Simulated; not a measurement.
# MgF2 with an F vacancy: gradients before and after relaxing the atoms

Start: a supercell of MgF2 (space group Pa-3) built from a Materials Project structure (computed, not necessarily an observed phase), with all atoms left at the host's positions.

```yaml
crystal:
  lattice:
    - [0.00000, 5.01234, 5.01234]
    - [5.01234, 0.00000, 5.01234]
    - [5.01234, 5.01234, 0.00000]
  atoms:
    - { symbol: Mg, position: [0.50000, 0.00000, 0.00000] }
    - { symbol: Mg, position: [0.00000, 0.50000, 0.50000] }
    - { symbol: Mg, position: [0.00000, 0.00000, 0.50000] }
    - { symbol: Mg, position: [0.50000, 0.50000, 0.00000] }
    - { symbol: Mg, position: [0.00000, 0.50000, 0.00000] }
    - { symbol: Mg, position: [0.50000, 0.00000, 0.50000] }
    - { symbol: Mg, position: [0.00000, 0.00000, 0.00000] }
    - { symbol: Mg, position: [0.50000, 0.50000, 0.50000] }
    - { symbol: F, position: [0.83004, 0.00989, 0.33004] }
    - { symbol: F, position: [0.50989, 0.83004, 0.33004] }
    - { symbol: F, position: [0.00989, 0.33004, 0.83004] }
    - { symbol: F, position: [0.83004, 0.33004, 0.50989] }
    - { symbol: F, position: [0.33004, 0.83004, 0.00989] }
    - { symbol: F, position: [0.33004, 0.33004, 0.33004] }
    - { symbol: F, position: [0.83004, 0.83004, 0.83004] }
    - { symbol: F, position: [0.16996, 0.16996, 0.16996] }
    - { symbol: F, position: [0.66996, 0.66996, 0.66996] }
    - { symbol: F, position: [0.66996, 0.16996, 0.99011] }
    - { symbol: F, position: [0.16996, 0.66996, 0.49011] }
    - { symbol: F, position: [0.99011, 0.66996, 0.16996] }
    - { symbol: F, position: [0.49011, 0.16996, 0.66996] }
    - { symbol: F, position: [0.16996, 0.99011, 0.66996] }
    - { symbol: F, position: [0.66996, 0.49011, 0.16996] }
```

Atoms are numbered from 1 in the order listed; like atoms form one site, named after its first atom.

The numbers come from a DFT calculation (PBE, plane waves and PAW, scalar-relativistic, collinear spin, 420 eV cutoff, Γ-centred 3×3×3 k-points, Fermi–Dirac smearing 0.01 eV). Start moments as typed (μB): 0 0 0 0.5 0.5 0 0 0.5 0 0 0 0 0 0 0 0 0 0 0 0 0 0 0 by atom.

The largest force at the start is 0.15 eV/Å. Relaxing the ions at fixed cell moves them by 0.038 Å at most (atom 22, F) and 0.024 Å rms.

```
site  atom  moved (Å)  first shell before    first shell after  V_zz before (10²¹ V/m²)  η before
 Mg1     1      0.025       6 F at 2.05 Å        6 F at 2.04 Å                     1.25      0.00
 Mg2     2      0.002       6 F at 2.05 Å   6 F at 2.04–2.06 Å                     1.35      0.00
 Mg3     3      0.010       6 F at 2.05 Å   6 F at 2.04–2.06 Å                     1.33      0.01
 Mg4     4      0.028       5 F at 2.05 Å   5 F at 2.03–2.05 Å                     1.39      0.49
  F9     9      0.022      3 Mg at 2.05 Å       3 Mg at 2.05 Å                    -5.08      0.00
 F10    10      0.025      3 Mg at 2.05 Å  3 Mg at 2.04–2.05 Å                    -5.07      0.02
 F11    11      0.025      3 Mg at 2.05 Å  3 Mg at 2.04–2.05 Å                    -5.09      0.01
 F16    16      0.022      3 Mg at 2.05 Å  3 Mg at 2.04–2.06 Å                    -5.27      0.16
 F17    17      0.034      3 Mg at 2.05 Å  3 Mg at 2.04–2.06 Å                    -4.83      0.11
 F22    22      0.038      3 Mg at 2.05 Å       3 Mg at 2.04 Å                    -4.66      0.00
```

Question: What are V_zz and η after the relaxation?

Answer: 

| site | atom | V_zz after | η after | change of V_zz |
| --- | --- | --- | --- | --- |
| Mg1 | 1 | 1.21 | 0.00 | -0.04 |
| Mg2 | 2 | 1.36 | 0.00 | +0.01 |
| Mg3 | 3 | 1.32 | 0.10 | -0.01 |
| Mg4 | 4 | 1.38 | 0.42 | -0.01 |
| F9 | 9 | -4.97 | 0.00 | +0.11 |
| F10 | 10 | -4.94 | 0.01 | +0.13 |
| F11 | 11 | -5.19 | 0.03 | -0.10 |
| F16 | 16 | -5.25 | 0.19 | +0.02 |
| F17 | 17 | -4.73 | 0.15 | +0.10 |
| F22 | 22 | -4.76 | 0.00 | -0.10 |

The largest change of V_zz is on F10, from -5.07 to -4.94. The whole tensor moves most on F11, by 0.28 along its most changed direction. In per cent, |V_zz| changes by -3 to +1 on Mg, -3 to +2 on F (all sites that start above 0.5). The table leaves out 1 of the 11 sites, with |V_zz| up to 5.08; their tensors move by 0.02 at most along any direction. The statements above cover all sites. The host's own positions weren't relaxed first, so part of the change far from the defect can be the host's relaxation.

The defect repeats with the cell of 23 atoms, so it feels its images: sites between two images don't show the values beside a lone defect, and zeros or small values of η there can come from the images' arrangement. F and Mg carry a gradient in the pure host already, so the values there aren't the defect's effect alone.
Before: The neighbours have not yet relaxed around the defect (largest force 0.15 eV/Å), so a real crystal will differ.
After: The relaxation keeps the symmetry of the vacancy's site, so distortions that break it, Jahn–Teller ones too, aren't explored.

Of two timed runs behind this (inputs of 23 atoms), the shorter needed 71 s of wall time and the longer 2.5 min, on one thread of Arm Neoverse V1. Launch command: `dft run input.yaml --threads 1 --pin off --max-ram 3072MiB --backend cpu --events-out ev --progress --plain --runs-dir out`. The machines were shared with other jobs. The program was a development build.
